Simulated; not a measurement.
# PdGe (Pnma): from the first guess to the electronic structure

Aim: bring PdGe (Pnma) to zero pressure, then compute its bands, density of states and charges.

Computed with an electronic-structure code (DFT PBE, scalar-relativistic, plane waves, PAW, unless a step's input says otherwise).

### Step 1. The starting structure

Symmetry: Pnma, No. 62, orthorhombic system. The conventional cell has a = 5.782 Å, b = 3.481 Å, c = 6.259 Å, α = 90.00°, β = 90.00°, γ = 90.00°. Around Ge (site symmetry m) lie 5 Pd at 2.36 to 2.63 Å. Pd (site symmetry m) has 6 Ge at 2.36 to 2.77 Å and 2 Pd at 2.71 Å as nearest neighbours.

Coordinates:

```xyz
8
Lattice="5.7820 0.0000 0.0000 0.0000 3.4810 0.0000 0.0000 0.0000 6.2590" Properties=species:S:1:pos:R:3 pbc="T T T"
Ge    4.6834    2.6107    3.5989
Ge    1.0986    0.8702    2.6601
Ge    3.9896    0.8702    0.4694
Ge    1.7924    2.6107    5.7896
Pd    5.7531    2.6107    1.0390
Pd    0.0289    0.8702    5.2200
Pd    2.9199    0.8702    4.1685
Pd    2.8621    2.6107    2.0905
```

### Step 2. Relaxing cell and atoms

Input file input.yaml:

```yaml
crystal:
  lattice:
    - [5.782, 0.0, 0.0]
    - [0.0, 3.481, 0.0]
    - [0.0, 0.0, 6.259]
  atoms:
    - { symbol: Ge, position: [0.81, 0.75, 0.575] }
    - { symbol: Ge, position: [0.19, 0.25, 0.425] }
    - { symbol: Ge, position: [0.69, 0.25, 0.075] }
    - { symbol: Ge, position: [0.31, 0.75, 0.925] }
    - { symbol: Pd, position: [0.995, 0.75, 0.166] }
    - { symbol: Pd, position: [0.005, 0.25, 0.834] }
    - { symbol: Pd, position: [0.505, 0.25, 0.666] }
    - { symbol: Pd, position: [0.495, 0.75, 0.334] }
basis:
  ecutwfc: 420
  ecutrho_ratio: 4
kpoints:
  mp_grid: { grid: [6, 10, 6] }
hamiltonian:
  xc: pbe
scf:
  occupations: { method: gaussian, width: 0.05 }
output:
  forces: true
  stress: true
  eigenvalues: true
relax:
  f_tol: 0.01
  max_steps: 60
  cell: { stress_tol: 0.04 }
```

Launch:

```bash
$ dft run input.yaml --threads 4 --pin off --max-ram 10240MiB --backend cpu --events-out ev --progress --plain --runs-dir out
```

Further steps of the session: Bands and density of states at the final cell.

Q: Predict the outcome of this session. Wanted: space group; conventional cell; volume; pressure; gap; states at the Fermi level; Bader charges.

**Answer**, as computed:

| quantity | value |
| --- | --- |
| space group | Pnma (No. 62) |
| conventional cell | a = 5.882 Å, b = 3.553 Å, c = 6.346 Å, α = 90.00°, β = 90.00°, γ = 90.00° |
| volume | 16.577 Å³/atom |
| pressure | 0.02 GPa |
| gap | none (metal) |
| states at the Fermi level | 2.7 per eV per cell |
| Bader charges | Ge +0.37; Pd -0.37 e |

What this shows: Over the one relaxation shown the cell moved from 15.75 to 16.58 Å³/atom, a change of +5.3 %, where the pressure is zero within 0.02 GPa. It comes out metallic; the largest share of the states at the Fermi level is Ge 4p (51 % of the projected weight, then Pd 4d with 35 %). The Bader partition leaves Ge most positive, at +0.37 e.

Wall times with 8 atoms in the input: PBE single point, 1.8 min; PBE cell relaxation, 3 min. They ran on 4 threads of Intel Xeon at 2.7 GHz. This isn't a like-for-like benchmark. The hosts were shared, so the times are rough. The program was a development build.
